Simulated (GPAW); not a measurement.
# InP (F-43m) in GPAW: notebook

One crystal, InP, is run at these levels: BLYP, PBE; tasks: relaxation of cell and atoms, single point.

Everything below comes from runs of GPAW 26.7.0. Logs are shortened: lines on timing, memory, paths and dates and some standing lists are left out, and cuts for length are marked. The log counts tension as positive stress, the text compression.

**Experimental background.**

From a printed reference work, data compilation, for a bulk crystal of InP at 1.6 K: band gap 1.4236 eV (direct).

How close the calculation comes is told below.

### 1 The crystal as given

Symmetry: F-43m, No. 216, cubic system. The conventional cell has a = 5.861 Å, b = 5.861 Å, c = 5.861 Å, α = 90.00°, β = 90.00°, γ = 90.00°. In (site symmetry -43m) is surrounded by 4 P at 2.54 Å. P (site symmetry -43m) has 4 In at 2.54 Å as nearest neighbours.

### 2 Relaxation of cell and atoms, BLYP

Input file run.py:

```python
from ase.filters import FrechetCellFilter
from ase.io import read, write
from ase.optimize import LBFGS
from gpaw import GPAW, PW, setup_paths

setup_paths.insert(0, '.')

atoms = read('InP.xyz')

calc = GPAW(mode=PW(600),
            xc='BLYP',
            kpts={'size': (8, 8, 8), 'gamma': True},
            occupations={'name': 'fermi-dirac', 'width': 0.05},
            nbands=18,
            convergence={'density': 1e-05, 'forces': 0.0001},
            eigensolver='davidson',
            maxiter=150,
            txt='gpaw.txt')
atoms.calc = calc
opt = LBFGS(FrechetCellFilter(atoms), trajectory='relax.traj', logfile='-')
done = opt.run(fmax=0.05, steps=40)
calc.write('gs.gpw')
write('result.traj', atoms)
print('Converged:', done)
print('Cell:', atoms.cell.cellpar().round(4))
print('Volume:', round(atoms.get_volume(), 4))
print(atoms.get_scaled_positions().round(5))
```

Input file InP.xyz:

```xyz
2
Lattice="0.0000000000 2.9305000000 2.9305000000 2.9305000000 0.0000000000 2.9305000000 2.9305000000 2.9305000000 0.0000000000" Properties=species:S:1:pos:R:3 pbc="T T T"
In     0.0000000000      0.0000000000      0.0000000000
P      4.3957500000      4.3957500000      4.3957500000
```

Potentials or basis: PAW data sets generated in the run's folder for this functional, pw.

The run is started by

```
> gpaw-setup -f BLYP In P
> OMP_NUM_THREADS=1 python run.py
```

gpaw.txt:

```text
__  _  _
 | _ |_)|_||  |
 |__||  | ||/\| - 26.7.0

Input parameters:
  mode=PW(ecut=600.0),
  convergence={'density': 1e-05, 'forces': 0.0001},
  eigensolver=Davidson(niter=2),
  kpts=MonkhorstPack(size=(8, 8, 8), gamma=True),
  maxiter=150,
  nbands=18,
  occupations=Occupations(name='fermi-dirac', width=0.05),
  xc=XC(name='BLYP')

Diagonalizing LCAO Hamiltonian
Converting LCAO to pw mode

                     P

       In

Atoms  # Å, Bohr magnetons
|   | symbol |        x |        y |        z |    initial magnetic moments |
|---|--------|----------|----------|----------|-----------------------------|
| 0 |     In | 0.000000 | 0.000000 | 0.000000 | ( 0.0000,  0.0000,  0.0000) |
| 1 |      P | 4.395750 | 4.395750 | 4.395750 | ( 0.0000,  0.0000,  0.0000) |

Unit cell  # Å
| periodic |        x |        y |        z |  lengths |    angles |
|----------|----------|----------|----------|----------|-----------|
|      yes | 0.000000 | 2.930500 | 2.930500 | 4.144353 | 60.000000 |
|      yes | 2.930500 | 0.000000 | 2.930500 | 4.144353 | 60.000000 |
|      yes | 2.930500 | 2.930500 | 0.000000 | 4.144353 | 60.000000 |

Number of symmetries: 24
Symmetry operations  # r_c * U_cc + t_c -> r_c
|    | kind |            matrix            |
|----|------|------------------------------|
|  0 |  E   |  1, 0, 0,  0, 1, 0,  0, 0, 1 |
|  1 |  σ   |  1, 0, 0,  0, 0, 1,  0, 1, 0 |
|  2 |  σ   |  1, 0,-1,  0, 1,-1,  0, 0,-1 |
|  3 |  C3  |  1, 0,-1,  0, 0,-1,  0, 1,-1 |
|  4 |  C3  |  1,-1, 0,  0,-1, 1,  0,-1, 0 |
|  5 |  σ   |  1,-1, 0,  0,-1, 0,  0,-1, 1 |
|  6 |  σ   |  0, 1, 0,  1, 0, 0,  0, 0, 1 |
|  7 |  C3  |  0, 1, 0,  0, 0, 1,  1, 0, 0 |
|  8 |  C2  |  0, 1,-1,  1, 0,-1,  0, 0,-1 |
|  9 |  S4  |  0, 1,-1,  0, 0,-1,  1, 0,-1 |
| 10 |  C3  |  0, 0, 1,  1, 0, 0,  0, 1, 0 |
| 11 |  σ   |  0, 0, 1,  0, 1, 0,  1, 0, 0 |
| 12 |  S4  |  0, 0,-1,  1, 0,-1,  0, 1,-1 |
| 13 |  C3  |  0, 0,-1,  0, 1,-1,  1, 0,-1 |
[... 136 lines left out ...]
convergence criteria:
- Maximum integral of absolute [dens]ity change: 1e-05 electrons / valence electron
- Maximum change in the atomic [forces] across last 2 cycles: 0.0001 eV/Ang OR
Maximum error relative to the maximum force is below inf
- Maximum [total energy] change in last 3 cyles: 0.0005 eV / valence electron
- Maximum integral of absolute [eigenst]ate change: 4e-08 eV^2 / valence electron
maximum number of iterations: 150

SCF iterations
|iter     | |      energy | eigst |  dens |force |
|---------|-|-------------|-------|-------|------|
|iter:   1| |   -7.639287 | -0.22 |       |      |
|iter:   2| |   -7.551699 | -1.93 | -1.09 |      |
|iter:   3| |   -7.229181 | -1.70 | -1.13 |      |
|iter:   4| |   -7.227771 | -3.13 | -1.75 |      |
|iter:   5| |   -7.228109c| -3.82 | -2.19 |      |
|iter:   6| |   -7.228193c| -4.52 | -2.91 |      |
|iter:   7| |   -7.228203c| -5.40 | -3.53 |      |
|iter:   8| |   -7.228204c| -6.17 | -4.36 |      |
|iter:   9| |   -7.228204c| -6.87 | -5.06c|      |
|iter:  10| |   -7.228204c| -7.72c| -5.40c|      |
|iter:  11| |   -7.228204c| -8.20c| -5.69c|-15.98c|

Converged in 11 steps
Energy contributions relative to reference atoms: (reference = -169299.769639)

Energy contributions:
  Kinetic:          26.532171
  Coulomb:         -24.006231
  Zero:              0.087688
  External:          0.000000
  Xc:               -9.841826
  Entropy:          -0.000014
  Spinorbit:         0.000000
  ----------------------------
  Free energy:      -7.228211
  Extrapolated:     -7.228204
[... 8 lines left out ...]
|          1 |        -8.811 |     2.000 |
|          2 |        -8.811 |     2.000 |
|          3 |        -8.653 |     2.000 |
|          4 |        -8.653 |     2.000 |
|          5 |        -6.197 |     2.000 |
[... 10 lines left out ...]
|         16 |        16.705 |     0.000 |
|         17 |        16.705 |     0.000 |

Gap: 0.596 eV
Transition (v -> c):
  (s=0, k=0, n=8, [0.00, 0.00, 0.00]) -> (s=0, k=0, n=9, [0.00, 0.00, 0.00])
No difference between direct/indirect transitions

Stress tensor  # eV/Ang^3
|         x |         y |         z |
|-----------|-----------|-----------|
| -0.040012 |  0.000000 | -0.000000 |
|  0.000000 | -0.040012 | -0.000000 |
| -0.000000 | -0.000000 | -0.040012 |

Forces  # eV/Ang
|       x |        y |        z |
|---------|----------|----------|
| 0.00000 | -0.00000 | -0.00000 |  # In   0
| 0.00000 |  0.00000 | -0.00000 |  # P    1

Interpolating wave functions to new cell

                     P

       In

Atoms  # Å, Bohr magnetons
|   | symbol |        x |         y |         z |    initial magnetic moments |
|---|--------|----------|-----------|-----------|-----------------------------|
| 0 |     In | 0.000000 | -0.000000 | -0.000000 | ( 0.0000,  0.0000,  0.0000) |
| 1 |      P | 4.427481 |  4.427481 |  4.427481 | ( 0.0000,  0.0000,  0.0000) |

Unit cell  # Å
| periodic |        x |        y |        z |  lengths |    angles |
|----------|----------|----------|----------|----------|-----------|
|      yes | 0.000000 | 2.951654 | 2.951654 | 4.174269 | 60.000000 |
|      yes | 2.951654 | 0.000000 | 2.951654 | 4.174269 | 60.000000 |
|      yes | 2.951654 | 2.951654 | 0.000000 | 4.174269 | 60.000000 |

Number of symmetries: 24
Symmetry operations  # r_c * U_cc + t_c -> r_c
|    | kind |            matrix            |
|----|------|------------------------------|
|  0 |  E   |  1, 0, 0,  0, 1, 0,  0, 0, 1 |
|  1 |  σ   |  1, 0, 0,  0, 0, 1,  0, 1, 0 |
|  2 |  σ   |  1, 0,-1,  0, 1,-1,  0, 0,-1 |
|  3 |  C3  |  1, 0,-1,  0, 0,-1,  0, 1,-1 |
|  4 |  C3  |  1,-1, 0,  0,-1, 1,  0,-1, 0 |
|  5 |  σ   |  1,-1, 0,  0,-1, 0,  0,-1, 1 |
|  6 |  σ   |  0, 1, 0,  1, 0, 0,  0, 0, 1 |
|  7 |  C3  |  0, 1, 0,  0, 0, 1,  1, 0, 0 |
|  8 |  C2  |  0, 1,-1,  1, 0,-1,  0, 0,-1 |
|  9 |  S4  |  0, 1,-1,  0, 0,-1,  1, 0,-1 |
| 10 |  C3  |  0, 0, 1,  1, 0, 0,  0, 1, 0 |
| 11 |  σ   |  0, 0, 1,  0, 1, 0,  1, 0, 0 |
| 12 |  S4  |  0, 0,-1,  1, 0,-1,  0, 1,-1 |
| 13 |  C3  |  0, 0,-1,  0, 1,-1,  1, 0,-1 |
[... 180 lines left out ...]
|          1 |        -8.998 |     2.000 |
|          2 |        -8.998 |     2.000 |
|          3 |        -8.850 |     2.000 |
|          4 |        -8.850 |     2.000 |
|          5 |        -6.283 |     2.000 |
[... 10 lines left out ...]
|         16 |        16.422 |     0.000 |
|         17 |        16.422 |     0.000 |

Gap: 0.474 eV
Transition (v -> c):
  (s=0, k=0, n=8, [0.00, 0.00, 0.00]) -> (s=0, k=0, n=9, [0.00, 0.00, 0.00])
No difference between direct/indirect transitions

Stress tensor  # eV/Ang^3
|         x |         y |         z |
|-----------|-----------|-----------|
| -0.029874 |  0.000000 |  0.000000 |
|  0.000000 | -0.029874 |  0.000000 |
|  0.000000 |  0.000000 | -0.029874 |

Forces  # eV/Ang
|        x |        y |        z |
|----------|----------|----------|
|  0.00000 | -0.00000 | -0.00000 |  # In   0
| -0.00000 | -0.00000 |  0.00000 |  # P    1

Interpolating wave functions to new cell

                     P

       In

Atoms  # Å, Bohr magnetons
|   | symbol |        x |         y |         z |    initial magnetic moments |
|---|--------|----------|-----------|-----------|-----------------------------|
| 0 |     In | 0.000000 | -0.000000 | -0.000000 | ( 0.0000,  0.0000,  0.0000) |
| 1 |      P | 4.531151 |  4.531151 |  4.531151 | ( 0.0000,  0.0000,  0.0000) |

Unit cell  # Å
| periodic |         x |         y |         z |  lengths |    angles |
|----------|-----------|-----------|-----------|----------|-----------|
|      yes | -0.000000 |  3.020767 |  3.020767 | 4.272010 | 60.000000 |
|      yes |  3.020767 | -0.000000 |  3.020767 | 4.272010 | 60.000000 |
|      yes |  3.020767 |  3.020767 | -0.000000 | 4.272010 | 60.000000 |

Number of symmetries: 24
Symmetry operations  # r_c * U_cc + t_c -> r_c
|    | kind |            matrix            |
|----|------|------------------------------|
|  0 |  E   |  1, 0, 0,  0, 1, 0,  0, 0, 1 |
|  1 |  σ   |  1, 0, 0,  0, 0, 1,  0, 1, 0 |
|  2 |  σ   |  1, 0,-1,  0, 1,-1,  0, 0,-1 |
|  3 |  C3  |  1, 0,-1,  0, 0,-1,  0, 1,-1 |
|  4 |  C3  |  1,-1, 0,  0,-1, 1,  0,-1, 0 |
|  5 |  σ   |  1,-1, 0,  0,-1, 0,  0,-1, 1 |
|  6 |  σ   |  0, 1, 0,  1, 0, 0,  0, 0, 1 |
|  7 |  C3  |  0, 1, 0,  0, 0, 1,  1, 0, 0 |
|  8 |  C2  |  0, 1,-1,  1, 0,-1,  0, 0,-1 |
|  9 |  S4  |  0, 1,-1,  0, 0,-1,  1, 0,-1 |
| 10 |  C3  |  0, 0, 1,  1, 0, 0,  0, 1, 0 |
| 11 |  σ   |  0, 0, 1,  0, 1, 0,  1, 0, 0 |
| 12 |  S4  |  0, 0,-1,  1, 0,-1,  0, 1,-1 |
| 13 |  C3  |  0, 0,-1,  0, 1,-1,  1, 0,-1 |
[... 181 lines left out ...]
|        ... |               |           |
|          2 |        -9.585 |     2.000 |
|          3 |        -9.466 |     2.000 |
|          4 |        -9.466 |     2.000 |
|          5 |        -6.552 |     2.000 |
|          6 |         4.403 |     1.725 |
|          7 |         4.403 |     1.725 |
[... 8 lines left out ...]
|         16 |        15.544 |     0.000 |
|         17 |        15.544 |     0.000 |

No gap
No difference between direct/indirect transitions

Stress tensor  # eV/Ang^3
|         x |         y |         z |
|-----------|-----------|-----------|
| -0.003352 |  0.000000 | -0.000000 |
|  0.000000 | -0.003352 | -0.000000 |
| -0.000000 | -0.000000 | -0.003352 |

Forces  # eV/Ang
|       x |        y |        z |
|---------|----------|----------|
| 0.00000 | -0.00000 | -0.00000 |  # In   0
| 0.00000 | -0.00000 | -0.00000 |  # P    1

Interpolating wave functions to new cell

                     P

       In

Atoms  # Å, Bohr magnetons
|   | symbol |        x |         y |         z |    initial magnetic moments |
|---|--------|----------|-----------|-----------|-----------------------------|
| 0 |     In | 0.000000 | -0.000000 | -0.000000 | ( 0.0000,  0.0000,  0.0000) |
| 1 |      P | 4.545510 |  4.545510 |  4.545510 | ( 0.0000,  0.0000,  0.0000) |

Unit cell  # Å
| periodic |         x |        y |        z |  lengths |    angles |
|----------|-----------|----------|----------|----------|-----------|
|      yes | -0.000000 | 3.030340 | 3.030340 | 4.285548 | 60.000000 |
|      yes |  3.030340 | 0.000000 | 3.030340 | 4.285548 | 60.000000 |
|      yes |  3.030340 | 3.030340 | 0.000000 | 4.285548 | 60.000000 |

Number of symmetries: 24
Symmetry operations  # r_c * U_cc + t_c -> r_c
|    | kind |            matrix            |
|----|------|------------------------------|
|  0 |  E   |  1, 0, 0,  0, 1, 0,  0, 0, 1 |
|  1 |  σ   |  1, 0, 0,  0, 0, 1,  0, 1, 0 |
|  2 |  σ   |  1, 0,-1,  0, 1,-1,  0, 0,-1 |
|  3 |  C3  |  1, 0,-1,  0, 0,-1,  0, 1,-1 |
|  4 |  C3  |  1,-1, 0,  0,-1, 1,  0,-1, 0 |
|  5 |  σ   |  1,-1, 0,  0,-1, 0,  0,-1, 1 |
|  6 |  σ   |  0, 1, 0,  1, 0, 0,  0, 0, 1 |
|  7 |  C3  |  0, 1, 0,  0, 0, 1,  1, 0, 0 |
|  8 |  C2  |  0, 1,-1,  1, 0,-1,  0, 0,-1 |
|  9 |  S4  |  0, 1,-1,  0, 0,-1,  1, 0,-1 |
| 10 |  C3  |  0, 0, 1,  1, 0, 0,  0, 1, 0 |
| 11 |  σ   |  0, 0, 1,  0, 1, 0,  1, 0, 0 |
| 12 |  S4  |  0, 0,-1,  1, 0,-1,  0, 1,-1 |
| 13 |  C3  |  0, 0,-1,  0, 1,-1,  1, 0,-1 |
[... 179 lines left out ...]
|        ... |               |           |
|          2 |        -9.663 |     2.000 |
|          3 |        -9.548 |     2.000 |
|          4 |        -9.548 |     2.000 |
|          5 |        -6.588 |     2.000 |
|          6 |         4.311 |     1.646 |
|          7 |         4.311 |     1.646 |
[... 8 lines left out ...]
|         16 |        15.427 |     0.000 |
|         17 |        15.427 |     0.000 |

No gap
No difference between direct/indirect transitions

Stress tensor  # eV/Ang^3
|         x |         y |         z |
|-----------|-----------|-----------|
| -0.000389 |  0.000000 | -0.000000 |
|  0.000000 | -0.000389 | -0.000000 |
| -0.000000 | -0.000000 | -0.000389 |

Forces  # eV/Ang
|        x |        y |        z |
|----------|----------|----------|
|  0.00000 | -0.00000 | -0.00000 |  # In   0
| -0.00000 | -0.00000 |  0.00000 |  # P    1

# Writing to gs.gpw (mode='')
```

It took 60 s on 1 thread of Arm Neoverse V1, shared host; peak memory 0.22 GiB.

Results:

```
Free energy                            : -7.3271 eV
Relaxed volume                         : 27.83 Å³/atom
Relaxed cell                           : a = 4.286 Å, b = 4.286 Å, c = 4.286 Å, α = 60.00°, β = 60.00°, γ = 60.00°
Space group after relaxing (to 0.05 Å) : F-43m (No. 216)
Energy gained by relaxing              : 49.3 meV/atom
Ionic steps                            : 4
Pressure after relaxing                : 0.1 GPa
Band gap on the k mesh                 : none (metal or under the smearing width)
```

Step by step:
```tsv
step	energy change (eV)	largest force (eV/Å)	pressure (GPa)	volume (Å³)
1	0.0000	0.0000	6.41	50.33
2	-0.0385	0.0000	4.79	51.43
3	-0.0975	0.0000	0.54	55.13
4	-0.0986	0.0000	0.06	55.65
```

Final structure:
```cif
data_structure
_symmetry_space_group_name_H-M 'P 1'
_symmetry_Int_Tables_number 1
_cell_length_a 4.2855
_cell_length_b 4.2855
_cell_length_c 4.2855
_cell_angle_alpha 60.000
_cell_angle_beta 60.000
_cell_angle_gamma 60.000
_cell_volume 55.65
loop_
_atom_site_label
_atom_site_type_symbol
_atom_site_fract_x
_atom_site_fract_y
_atom_site_fract_z
_atom_site_occupancy
In1 In 0.00000 0.00000 0.00000 1
P1 P 0.75000 0.75000 0.75000 1
```

Levels at points of the mesh, in eV from the Fermi level:
```tsv
k point	band 5	band 6	band 7	band 8	band 9	band 10	band 11	band 12	band 13	band 14
(0.00, 0.00, 0.00)	-13.94	-10.98	-0.08	-0.08	-0.08	-0.05	3.98	3.98	3.98	8.23
(0.50, 0.50, 0.00)	-13.91	-9.04	-5.46	-2.07	-2.07	1.95	2.20	8.56	8.75	8.75
(0.50, 0.50, 0.50)	-13.93	-9.57	-5.32	-0.91	-0.91	1.13	4.73	4.73	6.87	9.11
```

Caveat: the real-space grid changes only in steps as the cell moves; the volume moved by +11 % from the deposited cell, more than functionals usually miss. BLYP gives volumes clearly too large for solids.

(Part 1 of 2 ends here.)
